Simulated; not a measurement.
Input for the program (plane-wave DFT, PAW):

```yaml
crystal:
  lattice:
    - [5.501, 0.0, 0.0]
    - [0.0, 5.501, 0.0]
    - [0.0, 0.0, 5.501]
  atoms:
    - { symbol: Rb, position: [0.5, 0.5, 0.0] }
    - { symbol: Rb, position: [0.0, 0.5, 0.5] }
    - { symbol: Rb, position: [0.5, 0.0, 0.5] }
    - { symbol: Au, position: [0.0, 0.0, 0.0] }
    - { symbol: O, position: [0.5, 0.5, 0.5] }
basis:
  ecutwfc: 500
kpoints:
  mp_grid: { grid: [8, 8, 8] }
hamiltonian:
  xc: r2scan
scf:
  occupations: { method: gaussian, width: 0.01 }
output:
  forces: true
  stress: true
  eigenvalues: true
relax:
  adjacent_minimum: "off"
  f_tol: 0.005
  max_steps: 80
  cell: { stress_tol: 0.05 }
```

Run as
```bash
dft run input.yaml --threads 1 --pin off --max-ram 2560MiB --backend cpu --events-out ev --progress --plain --runs-dir out
```

Method: DFT r2SCAN, scalar-relativistic, plane waves, PAW.

Part of what the program printed, abridged (iterations and final results):

```
SCF iter   1: F=—  HF=-23567.196730 eV  |F-HF|=—  |Δ(HF+E_count)|=         —  Δρ=9.07e-3  dr2=2.09e-1  dr2_τ=7.62e-2  ethr=1.77e-3  ⟨swp⟩=8.2  Hψ=5237  notcnv=0
SCF iter   2: F=—  HF=-23567.244080 eV  |F-HF|=—  |Δ(HF+E_count)|=   4.74e-2  Δρ=6.24e-3  dr2=3.45e-2  dr2_τ=1.34e-2  ethr=4.02e-4  ⟨swp⟩=2.5  Hψ=2261  notcnv=0  defer=59
SCF iter   3: F=—  HF=-23567.240349 eV  |F-HF|=—  |Δ(HF+E_count)|=   3.73e-3  Δρ=1.97e-3  dr2=7.46e-3  dr2_τ=5.77e-4  ethr=6.63e-5  ⟨swp⟩=2.2  Hψ=1888  notcnv=0  defer=59
SCF iter   4: F=—  HF=-23567.239332 eV  |F-HF|=—  |Δ(HF+E_count)|=   1.02e-3  Δρ=9.92e-4  dr2=1.09e-3  dr2_τ=2.21e-4  ethr=1.44e-5  ⟨swp⟩=2.1  Hψ=1324  notcnv=0  defer=59
SCF iter   5: F=—  HF=-23567.239185 eV  |F-HF|=—  |Δ(HF+E_count)|=   1.47e-4  Δρ=2.62e-4  dr2=1.06e-4  dr2_τ=6.06e-6  ethr=2.09e-6  ⟨swp⟩=2.0  Hψ=2154  notcnv=0  defer=59
SCF iter   6: F=—  HF=-23567.239204 eV  |F-HF|=—  |Δ(HF+E_count)|=   1.87e-5  Δρ=1.02e-4  dr2=2.65e-5  dr2_τ=1.96e-6  ethr=2.05e-7  ⟨swp⟩=2.0  Hψ=1726  notcnv=0  defer=59
SCF iter   7: F=—  HF=-23567.239126 eV  |F-HF|=—  |Δ(HF+E_count)|=   7.82e-5  Δρ=9.33e-6  dr2=2.49e-7  dr2_τ=4.78e-8  ethr=5.09e-8  ⟨swp⟩=2.0  Hψ=1269  notcnv=0  defer=59
SCF iter   8: F=-23567.239126 eV  HF=-23567.239126 eV  |F-HF|=3.21e-8  |Δ(HF+E_count)|=   1.30e-7  Δρ=4.94e-6  dr2=6.34e-8  dr2_τ=2.66e-9  ethr=1.92e-10  ⟨swp⟩=11.4  Hψ=5402  notcnv=0
SCF 1 converged in 8 iterations: F = -23567.239126 eV  dr2 = 6.34e-8
relax step   1: F+E_penalty+E_count = -23567.23912594 eV  Δ(F+E_penalty+E_count) = +0.000e0 eV  max|allowed force component| = 1.632e-28 eV/Å  Δτ_max = 0.0000 Å  P = +0.082 GPa  Ω = 166.466 Å³  (8 SCF iters, dr2 threshold 1.00e-7 eV, accepted)
Crystal: 5 atoms, lattice volume = 166.972 Å³
Initial density: handed on by an earlier stage of this run
Initial wavefunctions: those handed on with the density
SCF iter   1: F=—  HF=-23567.238678 eV  |F-HF|=—  |Δ(HF+E_count)|=         —  Δρ=2.69e-4  dr2=2.40e-4  dr2_τ=3.57e-4  ethr=3.63e-7  ⟨swp⟩=2.2  Hψ=5567  notcnv=0
SCF iter   2: F=—  HF=-23567.239310 eV  |F-HF|=—  |Δ(HF+E_count)|=   6.32e-4  Δρ=2.26e-4  dr2=7.92e-5  dr2_τ=1.60e-5  ethr=3.63e-7  ⟨swp⟩=2.1  Hψ=2129  notcnv=0
SCF iter   3: F=—  HF=-23567.239301 eV  |F-HF|=—  |Δ(HF+E_count)|=   8.64e-6  Δρ=5.68e-5  dr2=1.53e-5  dr2_τ=8.01e-7  ethr=1.52e-7  ⟨swp⟩=2.0  Hψ=1785  notcnv=0
SCF iter   4: F=—  HF=-23567.239210 eV  |F-HF|=—  |Δ(HF+E_count)|=   9.14e-5  Δρ=2.29e-5  dr2=2.95e-6  dr2_τ=2.05e-7  ethr=2.95e-8  ⟨swp⟩=2.0  Hψ=1154  notcnv=0
SCF iter   5: F=—  HF=-23567.239209 eV  |F-HF|=—  |Δ(HF+E_count)|=   8.81e-7  Δρ=1.09e-5  dr2=2.55e-7  dr2_τ=1.44e-8  ethr=5.67e-9  ⟨swp⟩=2.6  Hψ=1833  notcnv=0
SCF iter   6: F=—  HF=-23567.239209 eV  |F-HF|=—  |Δ(HF+E_count)|=   1.21e-7  Δρ=3.65e-6  dr2=3.70e-8  dr2_τ=4.43e-9  ethr=4.91e-10  ⟨swp⟩=3.0  Hψ=1890  notcnv=0
SCF iter   7: F=-23567.239209 eV  HF=-23567.239209 eV  |F-HF|=1.50e-9  |Δ(HF+E_count)|=   7.68e-9  Δρ=1.18e-6  dr2=3.47e-9  dr2_τ=1.49e-10  ethr=3.23e-11  ⟨swp⟩=5.4  Hψ=3897  notcnv=0
SCF 2 converged in 7 iterations: F = -23567.239209 eV  dr2 = 3.47e-9
relax step   2: F+E_penalty+E_count = -23567.23920927 eV  Δ(F+E_penalty+E_count) = -8.333e-5 eV  max|allowed force component| = 1.920e-30 eV/Å  Δτ_max = 0.0000 Å  P = +0.025 GPa  Ω = 166.972 Å³  energy of the carried Pulay correction = -8.516e-5 eV  (7 SCF iters, dr2 threshold 1.68e-8 eV, accepted)
Initial wavefunctions: pseudopotential atomic-orbital guess (no wavefunctions were taken with the density)
SCF iter   1: F=—  HF=-23567.239421 eV  |F-HF|=—  |Δ(HF+E_count)|=         —  Δρ=9.33e-5  dr2=2.71e-7  dr2_τ=3.32e-8  ethr=2.53e-7  ⟨swp⟩=3.9  Hψ=8682  notcnv=0
SCF iter   2: F=—  HF=-23567.239350 eV  |F-HF|=—  |Δ(HF+E_count)|=   7.10e-5  Δρ=4.70e-5  dr2=7.04e-8  dr2_τ=1.85e-6  ethr=5.22e-10  ⟨swp⟩=3.0  Hψ=2380  notcnv=0
SCF iter   3: F=—  HF=-23567.239300 eV  |F-HF|=—  |Δ(HF+E_count)|=   5.00e-5  Δρ=4.90e-6  dr2=1.00e-8  dr2_τ=1.90e-8  ethr=1.35e-10  ⟨swp⟩=2.0  Hψ=1890  notcnv=0
SCF iter   4: F=—  HF=-23567.239300 eV  |F-HF|=—  |Δ(HF+E_count)|=   3.88e-7  Δρ=1.14e-6  dr2=1.98e-9  dr2_τ=3.78e-10  ethr=1.93e-11  ⟨swp⟩=2.0  Hψ=1785  notcnv=0
SCF iter   5: F=—  HF=-23567.239300 eV  |F-HF|=—  |Δ(HF+E_count)|=  7.79e-10  Δρ=4.22e-7  dr2=1.74e-10  dr2_τ=5.76e-11  ethr=3.81e-12  ⟨swp⟩=2.0  Hψ=1785  notcnv=0
SCF iter   6: F=-23567.239300 eV  HF=-23567.239300 eV  |F-HF|=1.09e-11  |Δ(HF+E_count)|=  3.71e-10  Δρ=1.10e-7  dr2=1.51e-11  dr2_τ=2.86e-12  ethr=1.00e-12  ⟨swp⟩=5.0  Hψ=3927  notcnv=0
SCF 3 converged in 6 iterations: F = -23567.239300 eV  dr2 = 1.51e-11
SCF converged after 6 iterations
Free energy (F): -23567.239300 eV
Harris-Foulkes:  -23567.239300 eV  (|F-HF|=1.09e-11)
Internal energy: -23567.239300 eV  (E = F + TS)
E sigma→0 (E₀):  -23567.239300 eV
Fermi energy:    5.964239 eV
--- Per-component energies (eV) ---
  E_band       = -715.932472
  E_kinetic    = 1365.635421
  E_local      = -5226.464538  (includes V_loc(G=0)·N_el)
  E_nonlocal   = 638.609412
  E_hartree    = 1923.942981
  E_xc         = -667.326809
  E_vxc        = -870.162931  (∫ρ·V_xc dr)
  E_paw        = -17795.434640  (= ΣΔE_a)
  E_vpaw       = -525.948056  (= ΣTr[D̂ρ^β])
  E_aug_tail   = 0.001725  (compensation charges beyond the density's cutoff)
  E_vtau       = 54.510542  (kinetic-family band-sum trace: ∫τ·v_τ [+ j·A + Jᵃ·Aᵃ] dr)
  E_ewald      = -3805.553806
  E_core_change = -0.649047  (= ΣΔE_core)
  E_smearing   =  0.000000  (= −TS)
--- Forces (eV/Å), atoms counted from 1 ---
  atom   1  Rb     0.00000000     0.00000000     0.00000000
  atom   2  Rb     0.00000000     0.00000000     0.00000000
  atom   3  Rb     0.00000000     0.00000000     0.00000000
  atom   4  Au     0.00000000     0.00000000     0.00000000
  atom   5  O      0.00000000     0.00000000     0.00000000
--- Stress (GPa, compression-positive) ---
        0.025101       0.000000       0.000000
        0.000000       0.025101       0.000000
        0.000000       0.000000       0.025101
  P = ⅓ Tr σ = 0.0251 GPa (0.251 kbar)
--- Band table (eV; the first three rows and the last of 35) ---
  k-point 0: bands = ["-101.1739", "-52.0467", "-52.0467", "-52.0467", "-22.3876", "-22.2681", "-22.2681", "-9.8892", "-6.2871", "-6.2871", "-6.2871", "-5.9911", "-5.9911", "-5.9911", "-5.4790", "-5.4790", "-5.4790", "2.0544", "2.0544", "2.0810", "2.1260", "2.1260", "2.1260", "5.8173", "5.8173", "5.8173", "8.9632", "8.9632", "9.1889", "9.1889", "9.1889", "10.2215"]
  k-point 1: bands = ["-101.1739", "-52.0467", "-52.0467", "-52.0467", "-22.3835", "-22.2720", "-22.2681", "-9.9099", "-6.2741", "-6.2741", "-6.2649", "-5.9967", "-5.9967", "-5.9951", "-5.4886", "-5.4886", "-5.4603", "2.0623", "2.0641", "2.1268", "2.1328", "2.1328", "2.1579", "5.6880", "5.8047", "5.8047", "8.1085", "8.9821", "8.9821", "9.0755", "9.5550", "10.2600"]
  k-point 2: bands = ["-101.1739", "-52.0467", "-52.0467", "-52.0467", "-22.3721", "-22.2827", "-22.2679", "-9.9583", "-6.2384", "-6.2384", "-6.2193", "-6.0139", "-6.0139", "-6.0045", "-5.5123", "-5.5123", "-5.4074", "2.0814", "2.0854", "2.1289", "2.1496", "2.1496", "2.3653", "5.3929", "5.7752", "5.7752", "7.1294", "8.6614", "8.6614", "9.3954", "9.9333", "10.3657"]
  k-point 34: bands = ["-101.1739", "-52.0467", "-52.0467", "-52.0467", "-22.3051", "-22.3051", "-22.3051", "-10.2886", "-6.3630", "-6.3630", "-6.3630", "-5.7804", "-5.7804", "-5.7804", "-5.3286", "-5.2985", "-5.2985", "2.0974", "2.0974", "2.0974", "2.1810", "2.1810", "2.7402", "4.7452", "4.7452", "4.7452", "7.9346", "7.9346", "7.9346", "10.1767", "10.1767", "10.1767"]
--- Relaxed structure (2 steps of the walk, 2 accepted, 1 SCFs on fresh bases) ---
  F+E_penalty+E_count = -23567.23930009 eV   max|allowed force component| = 6.429e-30 eV/Å   (the final SCF, on the basis selected at the relaxed cell)
  cell:  # Å, volume = 166.9723 Å³
    - [5.50657362, 0.0, 0.0]
    - [0.0, 5.50657362, 0.0]
    - [0.0, 0.0, 5.50657362]
  atoms:
    - { symbol: Rb, position: [0.5, 0.5, 0.0] }
    - { symbol: Rb, position: [0.0, 0.5, 0.5] }
    - { symbol: Rb, position: [0.5, 0.0, 0.5] }
    - { symbol: Au, position: [0.0, 0.0, 0.0] }
    - { symbol: O, position: [0.5, 0.5, 0.5] }
```

The relaxation met its thresholds.

The run took 85 s on 1 thread of Arm Neoverse V2 (shared host), peak memory 0.89 GiB.

Spin–orbit coupling is left out, which can shift energies with elements as heavy as these.